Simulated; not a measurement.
## SiO₂: how the phase sets the permittivity

Plane-wave DFT, PBE, scalar-relativistic PAW potentials, cutoff 420 eV, no spin-orbit coupling; no spin polarisation. Each structure of SiO₂ was relaxed within its symmetry; other phases aren't compared here. ε∞ and ε0 (at fixed strain) come from linear response and are means of the diagonal. Not matched here to a measured phase: Fddd, I4/mmm.

| space group | atoms in cell | V (Å³/atom) | gap on mesh (eV) | ε∞ | lowest optical mode at Γ (cm⁻¹) |
| --- | --- | --- | --- | --- | --- |
| I-42d | 6 | 15.55 | 5.73 | 2.21 | 128 |
| Fddd | 12 | 14.02 | 5.60 | 2.36 | 34i |
| P3_121 | 9 | 13.38 | 5.68 | 2.43 | 113 |
| I4/mmm | 12 | 17.83 | 5.36 | 2.04 | 84i |

**Question.** Order them by energy. Which have a polar axis, which are stable at Γ, and what static permittivity does each have?

**Answer.** I-42d 0 meV/atom, no unique polar axis, stable at Γ, ε0 = 3.9; P3_121 10 meV/atom, no unique polar axis, stable at Γ, ε0 = 4.6; I4/mmm 13 meV/atom, no unique polar axis, unstable at Γ, so no ε0; Fddd 18 meV/atom, no unique polar axis, unstable at Γ, so no ε0. Without a unique polar axis or an inversion centre, and so allowed to be piezoelectric but not ferroelectric: I-42d, P3_121. Stability at Γ doesn't rule out soft modes elsewhere in the zone; Kohn–Sham gaps are too small and ε∞ as a rule too large. In thin films and nanowires, surface energy, strain and dopants can hold a phase that lies tens of meV per atom above the lowest. Meshes differ between cells, which leaves about 2 meV/atom open.

Cost: about 61 core-minutes for the runs cited, on AMD EPYC 7B13 (Zen 3), Intel Xeon 6975P-C (Granite Rapids), Arm Neoverse V1 and other processors (shared hosts).